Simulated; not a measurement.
The system is LaGe3Ir.

```
CELL_PARAMETERS angstrom
-2.22362 2.22362 5.05176
2.22362 -2.22362 5.05176
2.22362 2.22362 -5.05176
ATOMIC_POSITIONS crystal
Ir 0.23877 0.23877 0.00000
La 0.57853 0.57853 0.00000
Ge 0.00049 0.00049 0.00000
Ge 0.84263 0.34263 0.50000
Ge 0.34263 0.84263 0.50000
```

The cell is a database's computed one.

| Property | Result |
| --- | --- |
| Program | unnamed code |
| Task | single point |
| Functional | PBE |
| Potentials or basis | built-in PAW |
| Cutoff | 420 eV (not typed: the program's choice for these potentials) |
| k mesh | 8 × 8 × 8 |
| Occupations | fermi-dirac, width 0.05 eV |
| Spin | no spin polarisation |

On this cell: pressure 2.2 GPa; largest force 0.102 eV/Å; band gap on the k mesh none (metal or under the smearing width).

The same run follows on a disturbed copy (atoms moved at random, drawn with an rms of 0.05 Å):

```
CELL_PARAMETERS angstrom
-2.22362 2.22362 5.05176
2.22362 -2.22362 5.05176
2.22362 2.22362 -5.05176
ATOMIC_POSITIONS crystal
Ir 0.24782 0.24531 0.00481
La 0.58144 0.57192 0.00042
Ge 0.99772 0.00892 0.00232
Ge 0.85169 0.34264 0.50875
Ge 0.33424 0.84759 0.49385
```

**Question.** What changes?

**Answer.** The energy (extrapolated to zero smearing) moves by +9.2 meV/atom; pressure 2.8 GPa; largest force 0.874 eV/Å; band gap on the k mesh none (metal or under the smearing width).

Forces in eV/Å, atoms in the order of the input:
```
Ir   0.129  0.258 -0.825
La   0.198 -0.093  0.261
Ge  -0.220  0.127  0.198
Ge   0.090 -0.487  0.227
Ge  -0.197  0.195  0.139
```

Stress tensor (GPa, compression positive):
```
 2.93 -0.04 -0.16
-0.04  3.12 -0.23
-0.16 -0.23  2.22
```

Of two timed runs behind this (PBE single point; inputs of 5 atoms), the shorter needed 16 s of wall time and the longer 68 s, on 2 threads of Arm Neoverse V1. Launch command: `dft run input.yaml --threads 2 --pin off --max-ram 5120MiB --backend cpu --events-out ev --progress --plain --runs-dir out`. The hosts were shared with other jobs. The program was a development build.
